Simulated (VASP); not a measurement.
Crystal: CsAuBr3.

```
Cs Au Br
1.0
    -3.87960    3.87960    5.65395
     3.87960   -3.87960    5.65395
     3.87960    3.87960   -5.65395
Cs Au Br
2 2 6
Direct
  0.75000 0.25000 0.50000
  0.25000 0.75000 0.50000
  0.00000 0.00000 0.00000
  0.50000 0.50000 0.00000
  0.22200 0.22200 0.44400
  0.22200 0.77800 0.00000
  0.77800 0.77800 0.55600
  0.77800 0.22200 0.00000
  0.71220 0.71220 0.00000
  0.28780 0.28780 0.00000
```

* Program: VASP 6.6.1
* Task: relaxation of cell and atoms
* Functional: r2SCAN
* Potentials or basis: VASP PAW PBE potentials, release 64 (Cs_sv, Au, Br)
* Cutoff: 600 eV
* k mesh: 6 × 6 × 6
* Occupations: gaussian, width 0.03 eV
* Spin: no spin polarisation

At the start: pressure 1.6 GPa; volume 34.04 Å³/atom.

Question: How do energy, volume and symmetry change on relaxing?

Answer: Over 9 steps the energy falls by 8.8 meV/atom and the volume is 34.94 Å³/atom (+2.7 %); space group I4/mmm (No. 139, to 0.05 Å).

Step by step:
```csv
step,energy change (eV),largest force (eV/Å),pressure (GPa),volume (Å³)
1,0.0000,0.5681,1.56,340.40
2,-0.0708,0.1754,-0.59,357.01
3,-0.0819,0.0736,-0.06,352.32
4,-0.0835,0.0602,-0.05,351.83
5,-0.0866,0.0255,0.00,350.33
6,-0.0849,0.1293,0.11,347.35
7,-0.0872,0.0594,0.03,349.34
8,-0.0873,0.0468,-0.04,349.50
9,-0.0876,0.0025,-0.01,349.43
```

Final structure:
```
CELL_PARAMETERS angstrom
-3.90012 3.90012 5.74303
3.90012 -3.90012 5.74303
3.90012 3.90012 -5.74303
ATOMIC_POSITIONS crystal
Cs 0.75000 0.25000 0.50000
Cs 0.25000 0.75000 0.50000
Au 0.00000 0.00000 0.00000
Au 0.50000 0.50000 0.00000
Br 0.22588 0.22588 0.45176
Br 0.22588 0.77412 0.00000
Br 0.77412 0.77412 0.54824
Br 0.77412 0.22588 0.00000
Br 0.71255 0.71255 0.00000
Br 0.28745 0.28745 0.00000
```

Caveat: the PAW data sets were made with another functional, which shifts forces and pressure a little.

The r2SCAN cell relaxation behind this (10 atoms in its input) took 2.1 h on 2 MPI ranks of AMD EPYC 9R14 (Zen 4). Command: `mpirun -np 2 vasp_std > vasp.out`. The host was shared with other jobs, which can slow a run.
